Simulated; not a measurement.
## ZrSnF₆: input and output

input.yaml

```yaml
crystal:
  lattice:
    - [6.584454, 0.0, 0.0]
    - [0.0, 5.228506, 0.0]
    - [-2.858973, 0.0, 6.349941]
  atoms:
    - { symbol: Sn, position: [0.75, 0.031, 0.25] }
    - { symbol: Sn, position: [0.25, 0.969, 0.75] }
    - { symbol: Zr, position: [0.75, 0.48265, 0.75] }
    - { symbol: Zr, position: [0.25, 0.51735, 0.25] }
    - { symbol: F, position: [0.6795, 0.205, 0.9173] }
    - { symbol: F, position: [0.8205, 0.205, 0.5827] }
    - { symbol: F, position: [0.3205, 0.795, 0.0827] }
    - { symbol: F, position: [0.1795, 0.795, 0.4173] }
    - { symbol: F, position: [0.9184, 0.6849, 0.0332] }
    - { symbol: F, position: [0.5816, 0.6849, 0.4668] }
    - { symbol: F, position: [0.0816, 0.3151, 0.9668] }
    - { symbol: F, position: [0.4184, 0.3151, 0.5332] }
    - { symbol: F, position: [0.5101, 0.6842, 0.8082] }
    - { symbol: F, position: [0.9899, 0.6842, 0.6918] }
    - { symbol: F, position: [0.4899, 0.3158, 0.1918] }
    - { symbol: F, position: [0.0101, 0.3158, 0.3082] }
  symmetry: { tolerance: 0.0003 }
kpoints:
  mp_grid: { grid: [4, 5, 4], shift: [0, 0, 0] }
magnetization:
  spin_polarized: false
scf:
  occupations: { method: fermi_dirac, width: 0.0583 }
  lower_state_search: "off"
  max_iter: 200
hamiltonian:
  pseudopotentials: { kind: paw }
  xc: r2scan
basis:
  ecutwfc: 500
  fft_grid_basis: typed
output:
  forces: true
  stress: true
  eigenvalues: true
  populations: true
  elf: true
  write_potential: true
  volumetric_format: npy
  dos:
    e_range: [-12, 8]
    de: 0.05
    projected: { site_lists: { F: [F], Sn: [Sn], Zr: [Zr] } }
checkpoint:
  read: saved_state
```

The saved state is an earlier solution for the same cell, perhaps on another mesh. 

Parts of the output:

```
Free energy (F): -30204.5291 eV
Harris-Foulkes:  -30204.5291 eV  (|F-HF|=9.55e-9)
Internal energy: -30204.5291 eV  (E = F + TS)
E sigma→0 (E₀):  -30204.5291 eV
Fermi energy:    7.5272 eV
--- Per-component energies (eV) ---
  E_band       = -1071.9368
  E_kinetic    = 3535.2662
  E_local      = -10671.0840  (includes V_loc(G=0)·N_el)
  E_nonlocal   = 953.8517
  E_hartree    = 4350.3567
  E_xc         = -2018.8726
  E_vxc        = -2031.4387  (∫ρ·V_xc dr)
  E_paw        = -16681.8101  (= ΣΔE_a)
  E_vpaw       = -1698.3994  (= ΣTr[D̂ρ^β])
  E_aug_tail   = 0.0126  (compensation charges beyond the density's cutoff)
  E_vtau       = 139.1518  (kinetic-family band-sum trace: ∫τ·v_τ [+ j·A + Jᵃ·Aᵃ] dr)
  E_ewald      = -9673.0141
  E_core_change = 0.7645  (= ΣΔE_core)
  E_smearing   =  0.0000  (= −TS)
--- Stress (GPa, compression-positive) ---
        2.3403       0.0000      -0.4415
        0.0000       1.9033       0.0000
       -0.4415       0.0000       1.1914
  P = ⅓ Tr σ = 1.8117 GPa (18.117 kbar)
--- Löwdin populations: 16 sites ---
  site symbol       q [e]
     0     Sn     12.7841
     1     Sn     12.7841
     2     Zr     10.1407
     3     Zr     10.1407
     4      F      7.4729
     5      F      7.4729
     6      F      7.4729
     7      F      7.4729
     8      F      7.4801
     9      F      7.4801
    10      F      7.4801
    11      F      7.4801
    12      F      7.4818
    13      F      7.4818
    14      F      7.4818
    15      F      7.4818
  spilling = 0.0030 (of n_electrons = 136.0000)
```

Origin: a database entry at a rescaled volume.

Timing: the run behind this (16 atoms in its input) took 81 s of wall time on one thread (processor not recorded). The program was a development build.
